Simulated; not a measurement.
The calculation used an electronic-structure code, DFT PBE, scalar-relativistic, plane waves, PAW. All cells share a 420 eV cutoff and Γ-centred k meshes spaced about 0.3 Å⁻¹ or finer (0.25 for metals, 2π included). No spin polarisation.

This relaxed YC2 cell comes from a structure search over trial cells.

```
CELL_PARAMETERS angstrom
-1.83889 1.83889 3.09618
1.83889 -1.83889 3.09618
1.83889 1.83889 -3.09618
ATOMIC_POSITIONS crystal
Y 0.00000 0.00000 0.00000
C 0.60499 0.60499 0.00000
C 0.39500 0.39500 0.00000
```

Task: Does it survive phonon and random-displacement tests?

Result: As far as tested, yes. The phonons on a 4×4×4 q mesh of the computed 3-atom cell show no imaginary mode. (Phonon run: 16×16×16 k mesh, Gaussian smearing of 0.10 eV.) After random moves of the atoms it relaxes back. The optical modes at Γ run from 319 to 1641 cm⁻¹. The cell is of the CaC2 type. Y has 2 C at 2.45 Å and 8 C at 2.68 Å; C has 1 C at 1.30 Å, 1 Y at 2.45 Å and 4 Y at 2.68 Å. It has the structure into which a cell as deposited in COD relaxes. The phonon run warned that its eigensolver hadn't fully converged.

Phonons of metals hang on the k mesh and the smearing.

Wall time of the runs, where recorded: PBE cell relaxation (3 runs, 3 atoms), 31 to 38 s each on one thread; PBE phonon run, 31 min on 3 threads. They ran on Intel Xeon Platinum 8488C (Sapphire Rapids). Each time covers all that its run computed. The hosts were shared, so the times are rough. The program was a development build.
